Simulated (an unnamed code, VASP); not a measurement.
## One calculation of Li, two programs

File INCAR:

```
PREC = Accurate
ENCUT = 520
EDIFF = 1E-8
ISMEAR = -1
SIGMA = 0.08
LREAL = False
LASPH = True
NELM = 80
ALGO = Normal
ISIF = 2
LWAVE = False
LCHARG = False
GGA = CA
LEFG = True
NBANDS = 8
```

File KPOINTS:

```
Automatic mesh
0
Gamma
  16 16 16
```

File POSCAR:

```
Li
1.0
    0.0000000000      2.1811826361      2.1811826361
    2.1811826361      0.0000000000      2.1811826361
    2.1811826361      2.1811826361      0.0000000000
Li
1
Direct
    0.0000000000      0.0000000000      0.0000000000
```

Input for the unnamed code:

```yaml
crystal:
  lattice:
    - [0.0, 2.1811826361, 2.1811826361]
    - [2.1811826361, 0.0, 2.1811826361]
    - [2.1811826361, 2.1811826361, 0.0]
  atoms:
    - { symbol: Li, position: [0.0, 0.0, 0.0] }
kpoints:
  mp_grid: { grid: [16, 16, 16] }
scf:
  occupations: { method: fermi_dirac, width: 0.08 }
hamiltonian:
  xc: lda
  pseudopotentials: { kind: paw }
output:
  forces: true
  stress: true
  eigenvalues: true
  efg: { contact_densities: true }
```

Change from the starting cell: volume scaled by 1.02, PAW files.

Alike in both runs: task electric field gradients; functional LDA; k mesh 16 × 16 × 16; occupations fermi-dirac, width 0.08 eV; no spin polarisation.

|  | VASP | unnamed code |
| --- | --- | --- |
| version | VASP 6.6.1 | unnamed code |
| potentials or method | VASP PAW LDA potentials, release 64 (Li_sv) | PAW with the unnamed code's default frozen-core files, scalar-relativistic |
| plane-wave cutoff (eV) | 520 | 420 |
| valence electrons in the cell | 3 | 3 |

```tsv
	VASP	unnamed code	unnamed code less VASP
Vzz of the field gradient on the site that differs most (V/Å²)	0.0	0.0	0.00
```

Run times:

|  | unnamed code | VASP |
| --- | --- | --- |
| wall time | 1.4 s | not given |
| run on | 1 thread | 1 core |
| processor | Arm Neoverse V1 | Intel Xeon Platinum 8259CL (Skylake/Cascade Lake) |
| launch command | `dft run input.yaml --threads 1 --pin off --max-ram 2048MiB --backend cpu --events-out ev --progress --plain --runs-dir out` | `mpirun -np 1 vasp_std > vasp.out` |

Each time is that of a single run on a shared host, so it is rough. A time includes anything else that the run computed. The unnamed code was a development build. These times show the scale of the cost.
